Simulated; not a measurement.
**SiO2: energy along a strain**

SiO2, P3_121, a = 4.922 Å, c = 5.417 Å. The program: r2SCAN, PAW, 500 eV, Γ-centred 6×6×4 mesh on 9 atoms, Gaussian smearing 0.05 eV; no spin polarisation. Cell vectors (Å): 4.262 -2.461 0.000; 4.262 2.461 0.000; 0.000 0.000 5.417. The cell is strained by x per cent times the pattern (0 1 0 0 0 0) in the order xx yy zz yz xz xy (engineering shears), with fractional coordinates held. y is the free energy over the start, V0 = 12.627 Å³/atom.

```
x (%) y (meV/atom)
-2.00             ?
-1.50          3.20
-1.00          1.41
 0.00          0.00
 0.50          0.34
 1.00          1.37
 1.50          3.06
 2.00          5.39
```

Question: Fit y = c2 x² + c3 x³ to the other rows, get the stiffness along the pattern, and predict the missing energy.

Answer: Least squares on the rows shown. y = 1.390 x² − 0.02121 x³. The clamped-ion stiffness p·C·p = 2 × 13.90 eV × 160.2 / 12.627 Å³ = 353 GPa, which is C22 in these axes. At x = -2.00 the fit asked for gives 5.73 meV/atom. The run gave 5.75 meV/atom, so the fit is 0.02 meV/atom too low, a small miss on the scale of the series.

Cost: 8 runs of about 5.8 core-minutes in all, on Arm Neoverse V2 (shared hosts).